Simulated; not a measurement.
SrTe: competing structures

The calculation used an electronic-structure code, DFT PBE, scalar-relativistic, plane waves, PAW. Settings: cutoff 420 eV, Γ-centred meshes no coarser than 0.19 Å⁻¹ for metals and 0.3 Å⁻¹ for insulators (2π included), Gaussian smearing.

Temperature and zero-point effects are left out. The comparison covers the computed candidates alone. Spin–orbit coupling is left out. No run is spin-polarised.

```
#                            started from       space group  atoms  V (Å³/atom)  ΔE (meV/atom)  gap on mesh (eV)
1                           database cell   Fm-3m (No. 225)      2         37.9              0              1.78
2  sites of a reported LiPd cell, changed   P-6m2 (No. 187)      2         38.5            142              1.86
3   sites of a reported FeS cell, changed  P4/nmm (No. 129)      4         35.2            228              1.35
4                           database cell   Pm-3m (No. 221)      2         34.1            240              0.49
```

The lowest structure: Space group Fm-3m (No. 225), cubic, a = 6.718 Å. Sr is coordinated by 6 Te at 3.36 Å; Te has 6 Sr at 3.36 Å. Its energy against the elements is -1.750 eV/atom. Energies over the elements count from the lowest elemental structures computed at the same level, with no empirical corrections.

Space group Fm-3m (No. 225). a = 6.718 Å, b = 6.718 Å, c = 6.718 Å, α = 90.00°, β = 90.00°, γ = 90.00°
| atom | site | symmetry | x | y | z |
| --- | --- | --- | --- | --- | --- |
| Sr | 4a | m-3m | 0.0000 | 0.0000 | 0.0000 |
| Te | 4b | m-3m | 0.5000 | 0.0000 | 0.0000 |

The second: Space group P-6m2 (No. 187), hexagonal, a = 4.591 Å, c = 4.219 Å. Sr has 6 Te at 3.39 Å; Te has 6 Sr at 3.39 Å.

Problem. Which structure would take over first under pressure, if all were incompressible?

Solution. Number 4, Pm-3m (No. 221), has the least ΔE/ΔV: 240 meV/atom over 37.91 − 34.09 Å³/atom, about 10 GPa. This crude estimate ignores compression.

Timing: 8 of the runs behind this took 1.9 s to 2.4 min of wall time each (median 11 s), on 1 to 2 threads of Arm Neoverse V2 or Intel Xeon 6975P-C (Granite Rapids), where recorded. Some hosts were shared, so the times are rough. The program was a development build.
